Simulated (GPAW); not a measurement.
AlAs, 2 atoms in the cell. Symmetry: F-43m, No. 216, cubic system. Conventional cell: a = 5.661 Å, b = 5.661 Å, c = 5.661 Å, α = 90.00°, β = 90.00°, γ = 90.00°. Around As (site symmetry -43m) lie 4 Al at 2.45 Å. Around Al (site symmetry -43m) lie 4 As at 2.45 Å. 

```yaml
Program: GPAW 26.7.0
Task: relaxation of cell and atoms
Functional: PBEsol
Potentials_or_basis: PAW data sets generated in the run's folder for this functional
Cutoff: 600 eV
Basis: pw
k_mesh: 8 × 8 × 8
Occupations: fermi-dirac, width 0.05 eV
Spin: no spin polarisation
Target_pressure: 10 GPa
Maxiter: 150
Optimizer: BFGS
Fmax: 0.01 eV/Å
Max_steps: 40
Target_pressure: 10 GPa
Convergence: density=1e-05 forces=0.0001
```

Potentials or basis: PAW data sets generated in the run's folder for this functional, pw.

Run with:

```bash
$ gpaw-setup -f PBEsol Al As
$ OMP_NUM_THREADS=1 python run.py
```

Hardware: 1 thread of Arm Neoverse V2 (shared host).

Question: Estimate the wall time of this run.

Answer: It took 31 s on 1 thread of Arm Neoverse V2 (shared host), peak memory 0.18 GiB. Counts: scf iterations 38, plane waves 1540, bands 11, k points 29, ion steps 4.
